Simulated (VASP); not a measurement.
Write the native input for VASP 6.6.1 that does the following.

```yaml
Task: single point
Functional: PBE
Potentials_or_basis: VASP PAW PBE potentials, release 64 (Nb_sv, B)
Cutoff: 520 eV
k_mesh: 15 × 15 × 12
Occupations: gaussian, width 0.1 eV
Spin: no spin polarisation
Dipole_correction: no
Further_INCAR_settings: ALGO = Normal; EDIFF = 1e-07; NBANDS = 16
```

The structure of NbB2 lies in POSCAR:

```
NbB2
1.0
    3.2480100610      0.0000000000      0.0000000000
   -1.6240050305      2.8128592246      0.0000000000
    0.0000000000      0.0000000000      3.2390791052
Nb B
1 2
Direct
    0.0000000000      0.0000000000      0.0000000000
    0.3333333333      0.6666666667      0.5000000000
    0.6666666667      0.3333333333      0.5000000000
```

The cell is a database's computed one.

The cell isn't the ideal one: biaxial strain in the a-b plane, c and atoms relaxed: +4.5 %.

These files were run (other wordings do the same):

INCAR

```
  PREC = Accurate
  ENCUT = 520
  EDIFF = 1E-7
  ISMEAR = 0
  SIGMA = 0.1
  LREAL = False
  LASPH = True
  NELM = 100
  ALGO = Normal
  ISIF = 2
  LWAVE = False
  LCHARG = False
  GGA = PE
  NBANDS = 16
```

KPOINTS

```
regular mesh
0
Gamma
  15 15 12
```

Potentials or basis: VASP PAW PBE potentials, release 64 (Nb_sv, B).

Command:

```console
$ cat potpaw_PBE.64/Nb_sv/POTCAR potpaw_PBE.64/B/POTCAR > POTCAR
$ mpirun -np 1 vasp_std > vasp.out
```

It gave:

| Property | Result |
| --- | --- |
| Pressure | -16.6 GPa |
| Band gap on the k mesh | none (metal or under the smearing width) |

Caveat: so large a pressure means that the cell lies far from this level's equilibrium, or that cutoff or potentials fall short.

Wall time 32 s on 1 thread of Intel(R) Xeon(R) Platinum 8559C (Emerald Rapids), on a shared host, peak memory 0.2 GiB.
